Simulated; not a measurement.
MgCl₂ (started from an entry of an open crystallographic database), relaxed with r2SCAN+rVV10, was run under altered settings. All numbers are computed, without spin polarisation but where a row says otherwise.

```xyz
3
Lattice="3.6233 0.0000 0.0000 -1.8116 3.1378 0.0000 0.0000 0.0000 5.8375" Properties=species:S:1:pos:R:3 pbc="T T T"
Mg    0.0000    0.0000    0.0000
Cl    0.0000    2.0919    1.3685
Cl    1.8116    1.0459    4.4690
```

The base run's other keys:
```yaml
kpoints:
  mp_grid: { grid: [6, 6, 2] }
hamiltonian:
  xc: hse06
scf:
  occupations: { method: fixed }
  n_extra_bands: 4
```

It takes 13 iterations with 1303 plane waves at 420 eV and 14 k points, and leaves a mean stress of +0.82 GPa. The gap over this mesh is 6.953 eV. It ran on 4 threads of Arm Neoverse N1, with other jobs on the host.

Outcomes, with energy and stress as changes against the base:
```csv
setting,outcome,ΔF (meV/atom),Δ mean stress (GPa),gap on the mesh (eV),iterations,wall time
"PBE hybrid, exx coeff -0.2, omega 0.1 1/Å",refused,–,–,–,–,0.02 s
"PBE hybrid, exx coeff 0.5, unscreened",converged,–,-1.1,9.880,19,15 s
"PBE hybrid, exx coeff 0.2, unscreened",converged,–,+0.2,7.260,12,11 s
scf.occupations: gaussian 1.5,converged,0.0,0.0,6.953,13,12 s
"kpoints.mp_grid.grid: [2, 4, 6]","converged, warned",+56,+0.8,6.942,13,15 s
```
A dash marks a value that wasn't obtained or can't be compared. Stress is positive in compression. Its mean hides that meshes of lower symmetry stress the axes unequally. The base took 12 s. The base's mesh is coarse for a hybrid, so its own values aren't converged.

- PBE hybrid, exx coeff -0.2, omega 0.1 1/Å. It is rejected at once. Error: invalid value for `hamiltonian.xc.exx.coeff`: must be finite and in (0, 1]; got -0.2
- PBE hybrid, exx coeff 0.5, unscreened. That is 50 % exact exchange, at all ranges, against HSE06's 25 % screened at 0.208 1/Å. The mean stress moves by -1.1 GPa and the gap on the mesh by +2.927 eV (to 9.880). Totals of different functionals aren't comparable.
- PBE hybrid, exx coeff 0.2, unscreened. That is 20 % exact exchange, at all ranges, against HSE06's 25 % screened at 0.208 1/Å. The mean stress moves by +0.2 GPa and the gap on the mesh by +0.307 eV (to 7.260). Totals of different functionals aren't comparable.
- kpoints.mp_grid.grid: [2, 4, 6]. The free energy moves by +56 meV an atom, the mean stress by +0.8 GPa (single components by up to 3.3) and the gap on the mesh by -0.010 eV (to 6.942). The mesh breaks the crystal's symmetry, so the stress, and any force that symmetry no longer fixes, lose it too. The mesh is too coarse. Warned: symmetry narrowed by mesh.

Within 1 meV an atom, 0.1 GPa and 0.005 eV of the base stay: scf.occupations: gaussian 1.5.

The program warns that its thresholds are loose for a hybrid's stress.

The meshes of the hybrids are coarse, so their gaps aren't converged to the digits shown.
